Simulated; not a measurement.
# GeSe (Fm-3m): further runs

The runs below take GeSe through relaxation of cell and atoms, with revPBE, BLYP.

Everything below comes from runs of the program. Logs are shortened: lines on timing, memory, paths and dates and some standing lists are left out, and cuts for length are marked.

**1. The structure**

It takes space group Fm-3m (No. 225, cubic). Conventional cell: a = 5.617 Å, b = 5.617 Å, c = 5.617 Å, α = 90.00°, β = 90.00°, γ = 90.00°. Around Se (site symmetry m-3m) lie 6 Ge at 2.81 Å. Ge (site symmetry m-3m) has 6 Se at 2.81 Å as nearest neighbours.

Measurements of this composition are mostly on another form, of space group No. 62.

**2. Relaxation of cell and atoms, revPBE**

File input.yaml:

```yaml
crystal:
  lattice:
    - [0.0, 2.8084536552, 2.8084536552]
    - [2.8084536552, 0.0, 2.8084536552]
    - [2.8084536552, 2.8084536552, 0.0]
  atoms:
    - { symbol: Se, position: [0.5, 0.5, 0.5] }
    - { symbol: Ge, position: [0.0, 0.0, 0.0] }
kpoints:
  mp_grid: { grid: [8, 8, 8] }
scf:
  occupations: { method: fermi_dirac, width: 0.05 }
hamiltonian:
  xc: revpbe
  pseudopotentials: { kind: all_electron, lapw: { basis_error: 0.001 } }
output:
  forces: true
  stress: true
relax:
  f_tol: 0.01
  max_steps: 60
  cell: {}
```

Potentials or basis: all-electron LAPW, scalar-relativistic.

Launch:

```console
$ dft run input.yaml --threads 1 --pin off --max-ram 3072MiB --backend cpu --events-out ev --progress --plain --runs-dir out
```

The program printed:

```text
Warning: RAYON_NUM_THREADS=1 ignored (pool sized by the plan → 1); use --threads N
The last accepted step is kept in <dir> (removed where the run ends without a failure and the disk answers)
LAPW: plane waves up to 7.787 Å⁻¹, error target 1.0e-3 eV per atom; small_component_spin mean_spin; Ge in spheres of 1.383 Å, 22 of its electrons in bands, Dirac shells []; Se in spheres of 1.341 Å, 24 of its electrons in bands, Dirac shells [] (how accurate: hamiltonian.pseudopotentials.lapw.basis_error, Limitations)
Engine: dft, aarch64-unknown-linux-gnu
Pseudopotentials: kind: all_electron
Pseudopotential: Se, LAPW, valence charge 24, lapw/all_electron/scalar/gaussian/Se, Koelling and Harmon's equation, gaussian nucleus
Pseudopotential: Ge, LAPW, valence charge 22, lapw/all_electron/scalar/gaussian/Ge, Koelling and Harmon's equation, gaussian nucleus
Functional definition: revPBE
  parameter kappa = 1.245
  parameter beta = 0.06672455060314922
  exchange = pbe_x(kappa = kappa, mu = beta*pi^2/3)
  correlation = pbe_c(beta = beta)
Crystal: 2 atoms, lattice volume = 44.303 Å³
Basis set: ecut = 230.99924213813688 eV, 339 PW (Γ), exchange–correlation at level 2
Bands: 28, of which v1, the nominal top of the filled ones, is band 23 counted from 1 (22 counted from 0)
Symmetry: 48 space group operations
Space group: Fm-3m (ITA 225), of the structure as read, at distance tolerance 3.5e-5 Å
k-points: 29 of 512
Non-local potential: Se, projectors of the file, none
Non-local potential: Ge, projectors of the file, none
Initial density: superposition of atomic densities (chi_scale 0.1, normalization cell, long waves kept (reshape's long-wave potential 0.00 eV rms))
Initial wavefunctions: plane waves of lowest kinetic energy (no species holds an atomic orbital)
Functional: x = revpbe(κ = 1.245, μ = 0.2195149727645171), c = pbe(β = 0.06672455060314922)
iter 1 solved again at ethr=7.09e-4 eV; its pass at ethr=1.00e-1 eV (dr2=3.26e-1 eV) is discarded
SCF iter   1: F=—  HF=-123250.809883 eV  |F-HF|=—  |Δ(HF+E_count)|=         —  Δρ=1.97e-2  dr2=3.26e-1  ethr=7.09e-4  ⟨swp⟩=2.3  Hψ=5144  notcnv=0
preconditioner: auto → Kerker (q_TF=auto, 2.745 Å⁻¹)  [metal: Δε(μ)=0.067 eV  Ē_g=20.402 eV  σ=0.050 eV  W_gap=0.32  n_scr=14 (ndim 8)  ℏωp=24.9 eV  f_vac=0.035  D(μ)=0.14/eV (n_scr^D=0)]
SCF iter   2: F=—  HF=-123250.733979 eV  |F-HF|=—  |Δ(HF+E_count)|=   7.59e-2  Δρ=1.16e-2  dr2=1.11e-1  ethr=7.09e-4  ⟨swp⟩=2.0  Hψ=2548  notcnv=0
preconditioner: auto → none  [insulator: Δε(μ)=0.115 eV  Ē_g=20.589 eV  σ=0.050 eV  W_gap=0.52  n_scr=14 (ndim 8)  ℏωp=24.9 eV  f_vac=0.041  D(μ)=0.11/eV (n_scr^D=0)  ε∞_Penn≈2.5]
iter 3 solved again at ethr=3.95e-6 eV; its pass at ethr=2.42e-4 eV (dr2=1.82e-3 eV) is discarded
SCF iter   3: F=—  HF=-123250.726132 eV  |F-HF|=—  |Δ(HF+E_count)|=   7.85e-3  Δρ=2.51e-3  dr2=1.82e-3  ethr=3.95e-6  ⟨swp⟩=2.0  Hψ=4204  notcnv=0
SCF iter   4: F=—  HF=-123250.730189 eV  |F-HF|=—  |Δ(HF+E_count)|=   4.06e-3  Δρ=8.43e-4  dr2=3.53e-4  ethr=3.95e-6  ⟨swp⟩=2.9  Hψ=2554  notcnv=0
SCF iter   5: F=—  HF=-123250.728940 eV  |F-HF|=—  |Δ(HF+E_count)|=   1.25e-3  Δρ=4.90e-4  dr2=1.64e-4  ethr=7.68e-7  ⟨swp⟩=2.8  Hψ=2452  notcnv=0
SCF iter   6: F=—  HF=-123250.728957 eV  |F-HF|=—  |Δ(HF+E_count)|=   1.63e-5  Δρ=7.93e-5  dr2=4.39e-6  ethr=3.56e-7  ⟨swp⟩=2.1  Hψ=2412  notcnv=0
SCF iter   7: F=—  HF=-123250.728958 eV  |F-HF|=—  |Δ(HF+E_count)|=   1.41e-6  Δρ=1.75e-5  dr2=1.45e-7  ethr=9.55e-9  ⟨swp⟩=2.8  Hψ=2456  notcnv=0
SCF iter   8: F=-123250.728958 eV  HF=-123250.728958 eV  |F-HF|=1.74e-8  |Δ(HF+E_count)|=   2.17e-7  Δρ=3.85e-6  dr2=4.30e-9  ethr=3.15e-10  ⟨swp⟩=3.0  Hψ=2554  notcnv=0
SCF 1 converged in 8 iterations: F = -123250.728958 eV  dr2 = 4.30e-9
relax step   1: F+E_penalty+E_count = -123250.72895827 eV  Δ(F+E_penalty+E_count) = +0.000e0 eV  max|allowed force component| = 3.698e-31 eV/Å  Δτ_max = 0.0000 Å  P = +2.752 GPa  Ω = 44.303 Å³  (8 SCF iters, accepted)
Crystal: 2 atoms, lattice volume = 47.547 Å³
Basis set: ecut = 220.36803661218835 eV, 339 PW (Γ), exchange–correlation at level 2
Initial density: handed on by an earlier stage of this run
Initial wavefunctions: those handed on with the density
iter 1 solved again at ethr=1.89e-5 eV; its pass at ethr=1.00e-1 eV (dr2=8.68e-3 eV) is discarded
SCF iter   1: F=—  HF=-123250.744945 eV  |F-HF|=—  |Δ(HF+E_count)|=         —  Δρ=2.88e-3  dr2=8.69e-3  ethr=1.89e-5  ⟨swp⟩=3.0  Hψ=3890  notcnv=0
preconditioner: auto → none  [insulator: Δε(μ)=0.122 eV  Ē_g=20.397 eV  σ=0.050 eV  W_gap=0.54  n_scr=14 (ndim 8)  ℏωp=24.1 eV  f_vac=0.082  D(μ)=0.11/eV (n_scr^D=0)  ε∞_Penn≈2.4]
iter 2 solved again at ethr=1.35e-6 eV; its pass at ethr=1.89e-5 eV (dr2=6.21e-4 eV) is discarded
SCF iter   2: F=—  HF=-123250.742525 eV  |F-HF|=—  |Δ(HF+E_count)|=   2.42e-3  Δρ=8.51e-4  dr2=6.22e-4  ethr=1.35e-6  ⟨swp⟩=2.0  Hψ=4063  notcnv=0
SCF iter   3: F=—  HF=-123250.742096 eV  |F-HF|=—  |Δ(HF+E_count)|=   4.29e-4  Δρ=3.59e-4  dr2=1.13e-4  ethr=1.35e-6  ⟨swp⟩=2.0  Hψ=2408  notcnv=0
SCF iter   4: F=—  HF=-123250.742113 eV  |F-HF|=—  |Δ(HF+E_count)|=   1.72e-5  Δρ=8.67e-5  dr2=6.09e-6  ethr=2.45e-7  ⟨swp⟩=2.0  Hψ=2409  notcnv=0
SCF iter   5: F=—  HF=-123250.742115 eV  |F-HF|=—  |Δ(HF+E_count)|=   2.28e-6  Δρ=1.61e-5  dr2=1.87e-7  ethr=1.32e-8  ⟨swp⟩=2.8  Hψ=2451  notcnv=0
SCF iter   6: F=-123250.742116 eV  HF=-123250.742116 eV  |F-HF|=3.56e-8  |Δ(HF+E_count)|=   3.44e-7  Δρ=5.04e-6  dr2=1.44e-8  ethr=4.07e-10  ⟨swp⟩=3.0  Hψ=2529  notcnv=0
SCF 2 converged in 6 iterations: F = -123250.742116 eV  dr2 = 1.44e-8
relax step   2: F+E_penalty+E_count = -123250.74211571 eV  Δ(F+E_penalty+E_count) = -1.316e-2 eV  max|allowed force component| = 9.232e-32 eV/Å  Δτ_max = 0.0000 Å  P = -1.213 GPa  Ω = 47.547 Å³  (6 SCF iters, accepted)
Crystal: 2 atoms, lattice volume = 46.505 Å³
Basis set: ecut = 223.64666430474435 eV, 339 PW (Γ), exchange–correlation at level 2
iter 1 solved again at ethr=1.87e-6 eV; its pass at ethr=1.00e-1 eV (dr2=8.59e-4 eV) is discarded
SCF iter   1: F=—  HF=-123250.746722 eV  |F-HF|=—  |Δ(HF+E_count)|=         —  Δρ=9.34e-4  dr2=8.80e-4  ethr=1.87e-6  ⟨swp⟩=3.7  Hψ=3899  notcnv=0
preconditioner: auto → Kerker (q_TF=auto, 2.723 Å⁻¹)  [metal: Δε(μ)=0.028 eV  Ē_g=20.532 eV  σ=0.050 eV  W_gap=0.14  n_scr=14 (ndim 8)  ℏωp=24.4 eV  f_vac=0.076  D(μ)=0.15/eV (n_scr^D=0)]
SCF iter   2: F=—  HF=-123250.746464 eV  |F-HF|=—  |Δ(HF+E_count)|=   2.58e-4  Δρ=4.78e-4  dr2=2.41e-4  ethr=1.87e-6  ⟨swp⟩=2.0  Hψ=2408  notcnv=0
SCF iter   3: F=—  HF=-123250.746424 eV  |F-HF|=—  |Δ(HF+E_count)|=   3.98e-5  Δρ=2.79e-4  dr2=8.43e-5  ethr=5.24e-7  ⟨swp⟩=2.0  Hψ=2408  notcnv=0
iter 4 solved again at ethr=1.36e-8 eV; its pass at ethr=1.83e-7 eV (dr2=6.23e-6 eV) is discarded
SCF iter   4: F=—  HF=-123250.746426 eV  |F-HF|=—  |Δ(HF+E_count)|=   2.09e-6  Δρ=8.61e-5  dr2=6.23e-6  ethr=1.36e-8  ⟨swp⟩=2.0  Hψ=4062  notcnv=0
SCF iter   5: F=—  HF=-123250.746422 eV  |F-HF|=—  |Δ(HF+E_count)|=   4.56e-6  Δρ=3.63e-5  dr2=8.92e-7  ethr=1.35e-8  ⟨swp⟩=2.0  Hψ=2409  notcnv=0
SCF iter   6: F=—  HF=-123250.746422 eV  |F-HF|=—  |Δ(HF+E_count)|=   4.96e-7  Δρ=1.85e-5  dr2=2.39e-7  ethr=1.94e-9  ⟨swp⟩=2.7  Hψ=2446  notcnv=0
SCF iter   7: F=-123250.746422 eV  HF=-123250.746422 eV  |F-HF|=8.78e-8  |Δ(HF+E_count)|=   1.31e-7  Δρ=1.09e-5  dr2=9.41e-8  ethr=5.20e-10  ⟨swp⟩=2.8  Hψ=2460  notcnv=0
SCF 3 converged in 7 iterations: F = -123250.746422 eV  dr2 = 9.41e-8
relax step   3: F+E_penalty+E_count = -123250.74642239 eV  Δ(F+E_penalty+E_count) = -4.307e-3 eV  max|allowed force component| = 1.068e-31 eV/Å  Δτ_max = 0.0000 Å  P = -0.091 GPa  Ω = 46.505 Å³  (7 SCF iters, accepted)
Crystal: 2 atoms, lattice volume = 46.423 Å³
Basis set: ecut = 223.9126637435106 eV, 339 PW (Γ), exchange–correlation at level 2
iter 1 solved again at ethr=1.19e-8 eV; its pass at ethr=1.00e-1 eV (dr2=5.46e-6 eV) is discarded
SCF iter   1: F=—  HF=-123250.746447 eV  |F-HF|=—  |Δ(HF+E_count)|=         —  Δρ=7.49e-5  dr2=5.57e-6  ethr=1.19e-8  ⟨swp⟩=4.0  Hψ=3919  notcnv=0
preconditioner: auto → Kerker (q_TF=auto, 2.724 Å⁻¹)  [metal: Δε(μ)=0.028 eV  Ē_g=20.524 eV  σ=0.050 eV  W_gap=0.14  n_scr=14 (ndim 8)  ℏωp=24.4 eV  f_vac=0.076  D(μ)=0.15/eV (n_scr^D=0)]
SCF iter   2: F=—  HF=-123250.746445 eV  |F-HF|=—  |Δ(HF+E_count)|=   1.57e-6  Δρ=4.01e-5  dr2=1.64e-6  ethr=1.19e-8  ⟨swp⟩=2.0  Hψ=2408  notcnv=0
SCF iter   3: F=—  HF=-123250.746445 eV  |F-HF|=—  |Δ(HF+E_count)|=   1.76e-7  Δρ=2.42e-5  dr2=6.04e-7  ethr=3.56e-9  ⟨swp⟩=2.0  Hψ=2408  notcnv=0
SCF iter   4: F=—  HF=-123250.746445 eV  |F-HF|=—  |Δ(HF+E_count)|=   8.19e-8  Δρ=8.61e-6  dr2=6.21e-8  ethr=1.31e-9  ⟨swp⟩=2.0  Hψ=2409  notcnv=0
SCF iter   5: F=-123250.746445 eV  HF=-123250.746445 eV  |F-HF|=5.01e-9  |Δ(HF+E_count)|=   1.03e-8  Δρ=3.66e-6  dr2=9.84e-9  ethr=1.35e-10  ⟨swp⟩=2.8  Hψ=2455  notcnv=0
SCF 4 converged in 5 iterations: F = -123250.746445 eV  dr2 = 9.84e-9
relax step   4: F+E_penalty+E_count = -123250.74644527 eV  Δ(F+E_penalty+E_count) = -2.289e-5 eV  max|allowed force component| = 2.383e-31 eV/Å  Δτ_max = 0.0000 Å  P = +0.003 GPa  Ω = 46.423 Å³  (5 SCF iters, accepted)
iter 1 solved again at ethr=1.34e-11 eV; its pass at ethr=1.00e-1 eV (dr2=6.15e-9 eV) is discarded
SCF iter   1: F=—  HF=-123250.746444 eV  |F-HF|=—  |Δ(HF+E_count)|=         —  Δρ=2.85e-6  dr2=6.17e-9  ethr=1.34e-11  ⟨swp⟩=4.6  Hψ=4035  notcnv=0
preconditioner: auto → Kerker (q_TF=auto, 2.724 Å⁻¹)  [metal: Δε(μ)=0.028 eV  Ē_g=20.522 eV  σ=0.050 eV  W_gap=0.14  n_scr=14 (ndim 8)  ℏωp=24.4 eV  f_vac=0.076  D(μ)=0.15/eV (n_scr^D=0)]
SCF iter   2: F=-123250.746444 eV  HF=-123250.746444 eV  |F-HF|=6.74e-9  |Δ(HF+E_count)|=   6.19e-8  Δρ=2.22e-6  dr2=3.83e-9  ethr=1.34e-11  ⟨swp⟩=2.5  Hψ=2424  notcnv=0
SCF 5 converged in 2 iterations: F = -123250.746444 eV  dr2 = 3.83e-9
relax step   5: F+E_penalty+E_count = -123250.74644403 eV  Δ(F+E_penalty+E_count) = +1.240e-6 eV  max|allowed force component| = 2.136e-31 eV/Å  Δτ_max = 0.0000 Å  P = +0.003 GPa  Ω = 46.423 Å³  stress off target by 3.32e-3 GPa  SCF on the basis re-selected at this cell (its energy is not comparable with the rows above)  (2 SCF iters)
basis re-selected at this cell: Δ(F+E_penalty+E_count) = +1.240e-6 eV, ΔP = +0.000 GPa vs the last step (what re-selecting the basis moved, after the strain that the cell walked since its last selection, with what the two solves' SCF thresholds leave and, on support functions, any second-order correction that the steps lacked; it is no measure of the basis error at this ecutwfc). This SCF's stress stands 3.32e-3 GPa from its target on what of the cell is left free (relax.cell.stress_tol is 5.00e-2 GPa) and its largest allowed force component is 2.14e-31 eV/Å (relax.f_tol is 1.00e-2 eV/Å): within both
SCF converged after 2 iterations
Free energy (F): -123250.746444 eV
Harris-Foulkes:  -123250.746444 eV  (|F-HF|=6.74e-9)
Internal energy: -123250.745373 eV  (E = F + TS)
E sigma→0 (E₀):  -123250.745909 eV
Entropy (-TS):   -0.001071 eV (-0.535 meV/atom)
Fermi energy:    10.119293 eV
--- Per-component energies (eV) ---
  E_band       = -2630.847955
  E_kinetic    = 126015.947815
  E_xc         = -4572.902996
  E_electrostatic = -244693.790192  (all electrons and nuclei)
  E_smearing   = -0.001071  (= −TS)
  E_closure    = 0.000000  (closes the sum)
  E_atoms      = -123242.936859  (free atoms, spherical and without spin; not in F)
  Σ components = -123250.746444   (vs F -123250.746444, Δ=0.00e0)
  Basis errors (estimates in eV, not in F): energy 3.4e-4 per atom: plane waves 3.2e-4 (1.8e-4 summed), levels above the bands 6.5e-55, relativity 3.3e-8, radial functions 2.4e-5, core shells 5.6e-14; eigenvalues (radial functions only) 2.4e-6; not estimated: angular momenta, meshes, grids; target (lapw.basis_error) 1.0e-3; muffin-tin radii Ge 1.405 Å, Se 1.362 Å
--- Forces (eV/Å), atoms counted from 1 ---
  atom   1  Se     0.00000000     0.00000000    -0.00000000
  atom   2  Ge    -0.00000000    -0.00000000     0.00000000
  max |Σ_I F_I| component: 4.27e-31 eV/Å
--- Stress (GPa, compression-positive) ---
        0.003318      -0.000000      -0.000000
       -0.000000       0.003318      -0.000000
       -0.000000      -0.000000       0.003318
  P = ⅓ Tr σ = 0.0033 GPa (0.033 kbar)
--- Relaxed structure (4 steps of the walk, 4 accepted, 1 SCFs on fresh bases) ---
  F+E_penalty+E_count = -123250.74644403 eV   max|allowed force component| = 2.136e-31 eV/Å   (the final SCF, on the basis selected at the relaxed cell)
  cell:  # Å, volume = 46.4226 Å³
    - [2.1398636187471864e-33, 2.852549640870274, 2.852549640870274]
    - [2.852549640870274, 4.711292779738809e-34, 2.852549640870274]
    - [2.852549640870274, 2.852549640870274, 8.789516756744892e-34]
  atoms:
    - { symbol: Se, position: [0.5, 0.5, 0.5] }
    - { symbol: Ge, position: [1.500103712071802e-35, -2.0715717928610503e-35, -1.785837752466451e-35] }
```

Wall time 28 s (1 thread of Arm Neoverse V1, shared host); peak memory 0.29 GiB.

What came out:

```yaml
Free_energy: -123250.7464 eV
Relaxed_volume: 23.21 Å³/atom
Relaxed_cell: a = 4.034 Å, b = 4.034 Å, c = 4.034 Å, α = 60.00°, β = 60.00°, γ = 60.00°
Space_group_after_relaxing_to_0.05_Å: Fm-3m (No. 225)
Energy_gained_by_relaxing: 8.7 meV/atom
Ionic_steps: 5
Pressure_after_relaxing: 0.0 GPa
```

Step by step:
```csv
step,energy change (eV),largest force (eV/Å),volume (Å³)
1,0.0000,0.0000,44.30
2,-0.0132,0.0000,47.55
3,-0.0175,0.0000,46.51
4,-0.0175,0.0000,46.42
5,-0.0175,0.0000,46.42
```

Final structure:
```
Se Ge
1.0
     0.00000    2.85255    2.85255
     2.85255    0.00000    2.85255
     2.85255    2.85255    0.00000
Se Ge
1 1
Direct
  0.50000 0.50000 0.50000
  0.00000 0.00000 0.00000
```

**3. Relaxation of cell and atoms, BLYP**

input.yaml, as its differences from that of step 2:

```diff
@@ -13,3 +13,3 @@
 hamiltonian:
-  xc: revpbe
+  xc: blyp
   pseudopotentials: { kind: all_electron, lapw: { basis_error: 0.001 } }
```

Potentials or basis: all-electron LAPW, scalar-relativistic.

Launch:

```console
$ dft run input.yaml --threads 1 --pin off --max-ram 3072MiB --backend cpu --events-out ev --progress --plain --runs-dir out
```

Run time: 28 s. Hardware: 1 thread of Arm Neoverse V1, shared host; peak memory 0.29 GiB.

The run converged. Its results:

* Free energy: -123263.7016 eV
* Relaxed volume: 24.74 Å³/atom
* Relaxed cell: a = 4.121 Å, b = 4.121 Å, c = 4.121 Å, α = 60.00°, β = 60.00°, γ = 60.00°
* Space group after relaxing (to 0.05 Å): Fm-3m (No. 225)
* Energy gained by relaxing: 48.7 meV/atom
* Ionic steps: 5
* Pressure after relaxing: 0.0 GPa

The path:
| step | energy change (eV) | largest force (eV/Å) | volume (Å³) |
| --- | --- | --- | --- |
| 1 | 0.0000 | 0.0000 | 44.30 |
| 2 | -0.0908 | 0.0000 | 51.00 |
| 3 | -0.0973 | 0.0000 | 49.71 |
| 4 | -0.0975 | 0.0000 | 49.48 |
| 5 | -0.0975 | 0.0000 | 49.48 |

Final structure:
```
CELL_PARAMETERS angstrom
0.00000 2.91390 2.91390
2.91390 0.00000 2.91390
2.91390 2.91390 0.00000
ATOMIC_POSITIONS crystal
Se 0.50000 0.50000 0.50000
Ge 0.00000 0.00000 0.00000
```
